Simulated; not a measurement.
**HgS: strain energy, fitted**

HgS, P6_3mc, a = 4.157 Å, c = 6.779 Å. This isn't the usual stable structure of the compound. The program: PBEsol, PAW, 420 eV, Γ-centred 12×12×8 mesh on 4 atoms, Gaussian smearing 0.10 eV; no spin polarisation. Series: biaxial strain in the a-b plane, c and atoms relaxed; x is the strain in per cent. y is the free energy over the unstrained cell, V0 = 25.365 Å³/atom.

| x (%) | y (meV/atom) |
| --- | --- |
| -6.0 | 49.73 |
| -4.0 | ? |
| -2.0 | 5.90 |
| 0.0 | 0.00 |
| 2.0 | 5.97 |
| 4.0 | 23.76 |
| 6.0 | 52.11 |

Problem. Fit y = c2 x² + c3 x³ to the other rows, turn c2 into a modulus, and predict the missing energy.

Solution. Least squares on the rows shown. y = 1.4194 x² + 0.0059655 x³. In eV per unit strain² c2 is 14.19; M is the biaxial modulus (E = M V0 ε²): 14.19 × 160.2 / (25.365) = 90 GPa. With a term in x⁴ added, the coefficient of x² becomes 1.499, 6 % more, which shows how far this figure hangs on the form. At x = -4.0 the fit asked for gives 22.33 meV/atom. The run gave 22.77 meV/atom, so the fit is 0.44 meV/atom too low, within twice the rms miss on the fitted rows (0.36 meV/atom).

Spin–orbit coupling is left out, which can shift energies with elements as heavy as these.

Cost: 7 runs of about 14 core-minutes in all, on Arm Neoverse V1 (shared hosts).